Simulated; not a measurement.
# LuBi (Fm-3m): further runs

Runs on LuBi. Level: PBE. Tasks: single point.

All numbers are computed with an electronic-structure code; they aren't measurements. Logs are shortened: lines on timing, memory, paths and dates and some standing lists are left out, and cuts for length are marked.

### Step 1. The crystal as given

It takes space group Fm-3m (No. 225, cubic). Conventional cell: a = 6.204 Å, b = 6.204 Å, c = 6.204 Å, α = 90.00°, β = 90.00°, γ = 90.00°. Bi (site symmetry m-3m) has 6 Lu at 3.10 Å as nearest neighbours. Lu (site symmetry m-3m) is surrounded by 6 Bi at 3.10 Å.

The cell comes from a database or a generator and needn't be the stable form of this composition.

### Step 2. Single point, PBE, 28.06 Å³/atom (volume scaled by 0.94)

Input file input.yaml:

```yaml
crystal:
  lattice:
    - [0.0, 3.0386437728, 3.0386437728]
    - [3.0386437728, 0.0, 3.0386437728]
    - [3.0386437728, 3.0386437728, 0.0]
  atoms:
    - { symbol: Bi, position: [0.0, 0.0, 0.0] }
    - { symbol: Lu, position: [0.5, 0.5, 0.5] }
kpoints:
  mp_grid: { grid: [8, 8, 8] }
scf:
  occupations: { method: fermi_dirac, width: 0.05 }
hamiltonian:
  xc: pbe
  pseudopotentials: { kind: all_electron, lapw: { basis_error: 0.0005 } }
output:
  forces: true
  stress: true
  eigenvalues: true
```

Potentials or basis: all-electron LAPW, scalar-relativistic.

On the command line:

```
> dft run input.yaml --threads 1 --pin off --max-ram 3072MiB --backend cpu --events-out ev --progress --plain --runs-dir out
```

The log of the run:

```text
Warning: RAYON_NUM_THREADS=1 ignored (pool sized by the plan → 1); use --threads N
LAPW: plane waves up to 8.026 Å⁻¹, error target 5.0e-4 eV per atom; small_component_spin mean_spin; Lu in spheres of 1.544 Å, 35 of its electrons in bands, Dirac shells []; Bi in spheres of 1.495 Å, 37 of its electrons in bands, Dirac shells [] (how accurate: hamiltonian.pseudopotentials.lapw.basis_error, Limitations)
Engine: dft, aarch64-unknown-linux-gnu
Pseudopotentials: kind: all_electron
Pseudopotential: Bi, LAPW, valence charge 37, lapw/all_electron/scalar/gaussian/Bi, Koelling and Harmon's equation, gaussian nucleus
Pseudopotential: Lu, LAPW, valence charge 35, lapw/all_electron/scalar/gaussian/Lu, Koelling and Harmon's equation, gaussian nucleus
Functional definition: PBE
  parameter kappa = 0.804
  parameter beta = 0.06672455060314922
  exchange = pbe_x(kappa = kappa, mu = beta*pi^2/3)
  correlation = pbe_c(beta = beta)
Crystal: 2 atoms, lattice volume = 56.114 Å³
Basis set: ecut = 245.43567532347308 eV, 531 PW (Γ), exchange–correlation at level 2
Bands: 44, of which v1, the nominal top of the filled ones, is band 36 counted from 1 (35 counted from 0)
Symmetry: 48 space group operations
Space group: Fm-3m (ITA 225), of the structure as read, at distance tolerance 3.8e-5 Å
k-points: 29 of 512
Non-local potential: Bi, projectors of the file, none
Non-local potential: Lu, projectors of the file, none
Initial density: superposition of atomic densities (chi_scale 0.1, normalization cell, long waves kept (reshape's long-wave potential 0.00 eV rms))
Initial wavefunctions: plane waves of lowest kinetic energy (no species holds an atomic orbital)
Functional: x = pbe(κ = 0.804, μ = 0.2195149727645171), c = pbe(β = 0.06672455060314922)
iter 1 solved again at ethr=6.56e-4 eV; its pass at ethr=1.00e-1 eV (dr2=4.72e-1 eV) is discarded
SCF iter   1: F=—  HF=-981950.537138 eV  |F-HF|=—  |Δ(HF+E_count)|=         —  Δρ=2.05e-2  dr2=4.73e-1  ethr=6.56e-4  ⟨swp⟩=2.3  Hψ=7754  notcnv=0
preconditioner: auto → none  [insulator: Δε(μ)=0.317 eV  Ē_g=17.668 eV  σ=0.050 eV  W_gap=0.75  n_scr=14 (ndim 8)  ℏωp=30.6 eV  f_vac=0.034  D(μ)=0.39/eV (n_scr^D=0)  ε∞_Penn≈4.0]
iter 2 solved again at ethr=1.85e-5 eV; its pass at ethr=6.56e-4 eV (dr2=1.33e-2 eV) is discarded
SCF iter   2: F=—  HF=-981950.430761 eV  |F-HF|=—  |Δ(HF+E_count)|=   1.06e-1  Δρ=5.87e-3  dr2=1.33e-2  ethr=1.85e-5  ⟨swp⟩=2.0  Hψ=6587  notcnv=0
SCF iter   3: F=—  HF=-981950.404402 eV  |F-HF|=—  |Δ(HF+E_count)|=   2.64e-2  Δρ=4.49e-3  dr2=1.55e-2  ethr=1.85e-5  ⟨swp⟩=3.0  Hψ=3955  notcnv=0
SCF iter   4: F=—  HF=-981950.394706 eV  |F-HF|=—  |Δ(HF+E_count)|=         —  Δρ=2.41e-3  dr2=4.67e-3  ethr=1.85e-5  ⟨swp⟩=2.0  Hψ=3752  notcnv=0
the basis was enlarged: its passes take 263.2 KiB over the memory plan, 1 of 1 planned eigensolver slots
SCF iter   5: F=—  HF=-981950.395012 eV  |F-HF|=—  |Δ(HF+E_count)|=   3.06e-4  Δρ=4.90e-4  dr2=1.08e-4  ethr=6.49e-6  ⟨swp⟩=2.0  Hψ=3772  notcnv=0
SCF iter   6: F=—  HF=-981950.395041 eV  |F-HF|=—  |Δ(HF+E_count)|=   2.92e-5  Δρ=8.88e-5  dr2=2.95e-6  ethr=1.50e-7  ⟨swp⟩=2.2  Hψ=3779  notcnv=0
SCF iter   7: F=—  HF=-981950.395045 eV  |F-HF|=—  |Δ(HF+E_count)|=   4.45e-6  Δρ=1.51e-5  dr2=6.35e-8  ethr=4.09e-9  ⟨swp⟩=3.0  Hψ=3855  notcnv=0
SCF iter   8: F=-981950.395046 eV  HF=-981950.395046 eV  |F-HF|=4.77e-9  |Δ(HF+E_count)|=   2.05e-7  Δρ=1.91e-6  dr2=9.11e-10  ethr=8.83e-11  ⟨swp⟩=3.0  Hψ=3890  notcnv=0
SCF 1 converged in 8 iterations: F = -981950.395046 eV  dr2 = 9.11e-10
SCF converged after 8 iterations
Free energy (F): -981950.395046 eV
Harris-Foulkes:  -981950.395046 eV  (|F-HF|=4.77e-9)
Internal energy: -981950.390400 eV  (E = F + TS)
E sigma→0 (E₀):  -981950.392723 eV
Entropy (-TS):   -0.004645 eV (-2.323 meV/atom)
Fermi energy:    16.716067 eV
--- Per-component energies (eV) ---
  E_band       = -4202.179227
  E_kinetic    = 1117547.633896
  E_xc         = -19017.441235
  E_electrostatic = -2080480.583062  (all electrons and nuclei)
  E_smearing   = -0.004645  (= −TS)
  E_closure    = -0.000000  (closes the sum)
  E_atoms      = -981940.662545  (free atoms, spherical and without spin; not in F)
  Σ components = -981950.395046   (vs F -981950.395046, Δ=0.00e0)
  Basis errors (estimates in eV, not in F): energy 1.8e-4 per atom: plane waves 1.5e-4 (8.2e-5 summed), levels above the bands 1.3e-77, relativity 2.6e-8, radial functions 2.4e-5, core shells 5.4e-7; eigenvalues (radial functions only) 1.5e-6; not estimated: angular momenta, meshes, grids; target (lapw.basis_error) 5.0e-4; muffin-tin radii Lu 1.544 Å, Bi 1.495 Å
--- Forces (eV/Å), atoms counted from 1 ---
  atom   1  Bi     0.00000000    -0.00000000    -0.00000000
  atom   2  Lu    -0.00000000     0.00000000    -0.00000000
  max |Σ_I F_I| component: 1.35e-30 eV/Å
--- Stress (GPa, compression-positive) ---
        5.052314      -0.000000      -0.000000
       -0.000000       5.052314      -0.000000
       -0.000000      -0.000000       5.052314
  P = ⅓ Tr σ = 5.0523 GPa (50.523 kbar)
--- Band table (eV; the first three rows and the last of 29) ---
  k-point 0: bands = ["-170.7907", "-170.7907", "-170.7907", "-170.7782", "-170.7782", "-135.8181", "-130.9237", "-130.9237", "-130.9237", "-130.9214", "-130.9214", "-130.9214", "-130.9186", "-74.0703", "-74.0703", "-74.0703", "-40.0521", "-10.7317", "-10.7317", "-10.7317", "-5.5451", "-5.5451", "-5.4759", "-5.4759", "-5.4759", "4.7605", "11.1664", "11.1664", "11.1664", "11.1802", "11.2086", "11.2086", "11.2086", "17.7063", "17.7063", "17.7063", "17.8392", "17.8392", "17.8392", "18.7300", "18.7300", "19.1888", "22.8999", "27.3415"]
  k-point 1: bands = ["-170.7907", "-170.7907", "-170.7907", "-170.7782", "-170.7782", "-135.8181", "-130.9237", "-130.9237", "-130.9237", "-130.9214", "-130.9214", "-130.9214", "-130.9186", "-74.0703", "-74.0703", "-74.0703", "-40.0519", "-10.7418", "-10.7358", "-10.7358", "-5.5376", "-5.5376", "-5.4743", "-5.4735", "-5.4735", "4.9257", "11.1646", "11.1714", "11.1714", "11.1822", "11.2062", "11.2062", "11.2088", "15.7552", "16.6519", "16.6519", "18.1379", "18.1405", "18.1405", "19.9085", "19.9085", "20.9092", "23.4408", "25.9835"]
  k-point 2: bands = ["-170.7907", "-170.7907", "-170.7907", "-170.7782", "-170.7782", "-135.8181", "-130.9237", "-130.9237", "-130.9237", "-130.9214", "-130.9214", "-130.9214", "-130.9186", "-74.0703", "-74.0703", "-74.0703", "-40.0515", "-10.7662", "-10.7455", "-10.7455", "-5.5196", "-5.5196", "-5.4702", "-5.4676", "-5.4676", "5.3744", "11.1624", "11.1842", "11.1842", "11.1870", "11.2008", "11.2008", "11.2092", "13.7317", "15.6274", "15.6274", "18.2601", "18.6242", "18.6242", "21.6165", "21.6165", "22.3005", "24.2168", "25.4745"]
  k-point 28: bands = ["-170.7907", "-170.7907", "-170.7907", "-170.7782", "-170.7782", "-135.8181", "-130.9237", "-130.9237", "-130.9237", "-130.9214", "-130.9214", "-130.9214", "-130.9186", "-74.0703", "-74.0703", "-74.0703", "-40.0505", "-10.7697", "-10.7689", "-10.7689", "-5.5427", "-5.5050", "-5.4653", "-5.4653", "-5.4474", "6.2045", "11.1795", "11.1883", "11.1883", "11.1964", "11.1964", "11.1992", "11.2139", "13.7877", "13.7877", "13.8710", "19.1059", "19.1201", "19.1201", "20.4636", "20.9908", "23.8564", "25.0474", "25.9488"]
```

Run time: 16 s. Hardware: 1 thread of Arm Neoverse V1, shared host; peak memory 0.37 GiB.

Results:

```
Free energy            : -981950.3950 eV
Pressure               : 5.1 GPa
Band gap on the k mesh : none (metal or under the smearing width)
```

Caveat: spin-orbit coupling is left out, which moves the levels of the heavy elements.

### Step 3. Single point, PBE, 28.65 Å³/atom (volume scaled by 0.96)

input.yaml: that of step 2 with these lines changed.

```diff
@@ -2,5 +2,5 @@
   lattice:
-    - [0.0, 3.0386437728, 3.0386437728]
-    - [3.0386437728, 0.0, 3.0386437728]
-    - [3.0386437728, 3.0386437728, 0.0]
+    - [0.0, 3.0600433777, 3.0600433777]
+    - [3.0600433777, 0.0, 3.0600433777]
+    - [3.0600433777, 3.0600433777, 0.0]
   atoms:
```

Potentials or basis: all-electron LAPW, scalar-relativistic.

On the command line:

```
> dft run input.yaml --threads 1 --pin off --max-ram 3072MiB --backend cpu --events-out ev --progress --plain --runs-dir out
```

Wall time 16 s (1 thread of Arm Neoverse V1, shared host); peak memory 0.37 GiB.

Results (log left out):

```yaml
Free_energy: -981950.4269 eV
Pressure: 3.5 GPa
Band_gap_on_the_k_mesh: none (metal or under the smearing width)
```

Caveat: spin-orbit coupling is left out, which moves the levels of the heavy elements.

### Step 4. Single point, PBE, 29.25 Å³/atom (volume scaled by 0.98)

input.yaml: that of step 3 with these lines changed.

```diff
@@ -2,5 +2,5 @@
   lattice:
-    - [0.0, 3.0600433777, 3.0600433777]
-    - [3.0600433777, 0.0, 3.0600433777]
-    - [3.0600433777, 3.0600433777, 0.0]
+    - [0.0, 3.081147792, 3.081147792]
+    - [3.081147792, 0.0, 3.081147792]
+    - [3.081147792, 3.081147792, 0.0]
   atoms:
```

On the command line:

```
> dft run input.yaml --threads 1 --pin off --max-ram 3072MiB --backend cpu --events-out ev --progress --plain --runs-dir out
```

Wall time 16 s (1 thread of Arm Neoverse V1, shared host); peak memory 0.36 GiB.

The run converged. Its results:

```yaml
Free_energy: -981950.4480 eV
Pressure: 2.2 GPa
Band_gap_on_the_k_mesh: none (metal or under the smearing width)
```

Caveat: spin-orbit coupling is left out, which moves the levels of the heavy elements.

### Step 5. Single point, PBE, 29.85 Å³/atom

input.yaml: that of step 4 with these lines changed.

```diff
@@ -2,5 +2,5 @@
   lattice:
-    - [0.0, 3.081147792, 3.081147792]
-    - [3.081147792, 0.0, 3.081147792]
-    - [3.081147792, 3.081147792, 0.0]
+    - [0.0, 3.1019669897, 3.1019669897]
+    - [3.1019669897, 0.0, 3.1019669897]
+    - [3.1019669897, 3.1019669897, 0.0]
   atoms:
```

On the command line:

```
> dft run input.yaml --threads 1 --pin off --max-ram 3072MiB --backend cpu --events-out ev --progress --plain --runs-dir out
```

Run time: 16 s. Hardware: 1 thread of Arm Neoverse V1, shared host; peak memory 0.36 GiB.

Results (log left out):

```
Free energy            : -981950.4594 eV
Pressure               : 0.9 GPa
Band gap on the k mesh : none (metal or under the smearing width)
```

Caveat: spin-orbit coupling is left out, which moves the levels of the heavy elements.

### Step 6. Single point, PBE, 30.44 Å³/atom (volume scaled by 1.02)

input.yaml: that of step 5 with these lines changed.

```diff
@@ -2,5 +2,5 @@
   lattice:
-    - [0.0, 3.1019669897, 3.1019669897]
-    - [3.1019669897, 0.0, 3.1019669897]
-    - [3.1019669897, 3.1019669897, 0.0]
+    - [0.0, 3.1225104161, 3.1225104161]
+    - [3.1225104161, 0.0, 3.1225104161]
+    - [3.1225104161, 3.1225104161, 0.0]
   atoms:
```

Potentials or basis: all-electron LAPW, scalar-relativistic.

On the command line:

```
> dft run input.yaml --threads 1 --pin off --max-ram 3072MiB --backend cpu --events-out ev --progress --plain --runs-dir out
```

Run time: 16 s. Hardware: 1 thread of Arm Neoverse V1, shared host; peak memory 0.36 GiB.

Results (log left out):

```yaml
Free_energy: -981950.4620 eV
Pressure: -0.2 GPa
Band_gap_on_the_k_mesh: none (metal or under the smearing width)
```

Caveat: spin-orbit coupling is left out, which moves the levels of the heavy elements.

### Step 7. Single point, PBE, 31.04 Å³/atom (volume scaled by 1.04)

input.yaml: that of step 6 with these lines changed.

```diff
@@ -2,5 +2,5 @@
   lattice:
-    - [0.0, 3.1225104161, 3.1225104161]
-    - [3.1225104161, 0.0, 3.1225104161]
-    - [3.1225104161, 3.1225104161, 0.0]
+    - [0.0, 3.142787026, 3.142787026]
+    - [3.142787026, 0.0, 3.142787026]
+    - [3.142787026, 3.142787026, 0.0]
   atoms:
```

On the command line:

```
> dft run input.yaml --threads 1 --pin off --max-ram 3072MiB --backend cpu --events-out ev --progress --plain --runs-dir out
```

It took 16 s on 1 thread of Arm Neoverse V1, shared host; peak memory 0.36 GiB.

Results (log left out):

| Item | Value |
| --- | --- |
| Free energy | -981950.4566 eV |
| Pressure | -1.2 GPa |
| Band gap on the k mesh | none (metal or under the smearing width) |

Caveat: spin-orbit coupling is left out, which moves the levels of the heavy elements.

### Step 8. Single point, PBE, 31.64 Å³/atom (volume scaled by 1.06)

input.yaml: that of step 7 with these lines changed.

```diff
@@ -2,5 +2,5 @@
   lattice:
-    - [0.0, 3.142787026, 3.142787026]
-    - [3.142787026, 0.0, 3.142787026]
-    - [3.142787026, 3.142787026, 0.0]
+    - [0.0, 3.1628053174, 3.1628053174]
+    - [3.1628053174, 0.0, 3.1628053174]
+    - [3.1628053174, 3.1628053174, 0.0]
   atoms:
```

On the command line:

```
> dft run input.yaml --threads 1 --pin off --max-ram 3072MiB --backend cpu --events-out ev --progress --plain --runs-dir out
```

Wall time 16 s (1 thread of Arm Neoverse V1, shared host); peak memory 0.36 GiB.

It converged, with:

- Free energy: -981950.4440 eV
- Pressure: -2.1 GPa
- Band gap on the k mesh: none (metal or under the smearing width)

Caveat: spin-orbit coupling is left out, which moves the levels of the heavy elements.
